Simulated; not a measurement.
A run of the program is set up as follows.

File input.yaml:

```yaml
crystal:
  lattice:
    - [0.0, 2.92585, 2.92585]
    - [2.92585, 0.0, 2.92585]
    - [2.92585, 2.92585, 0.0]
  atoms:
    - { symbol: Hg, position: [0.0, 0.0, 0.0] }
    - { symbol: S, position: [0.75, 0.75, 0.75] }
kpoints:
  mp_grid: { grid: [8, 8, 8] }
scf:
  occupations: { method: gaussian, width: 0.023 }
hamiltonian:
  xc: pbe
  pseudopotentials: { kind: all_electron, lapw: { basis_error: 0.001 } }
output:
  forces: true
  stress: true
  eigenvalues: true
```

Potentials or basis: all-electron LAPW, scalar-relativistic.

Run with:

```sh
$ dft run input.yaml --threads 1 --pin off --max-ram 3072MiB --backend cpu --events-out ev --progress --plain --runs-dir out
```

Q: Estimate the band gap on the k mesh.

A: None (metal or under the smearing width).

Q: Predict the pressure.

A: 4.3 GPa.

The run has no spin-orbit coupling, so splittings on Hg are missing.

The PBE single point behind this (2 atoms in its input) took 22 s of wall time on one thread of Intel Xeon at 2.5 GHz (Skylake/Cascade Lake), with a peak memory of 0.32 GiB. The host was shared, and the program was a development build.
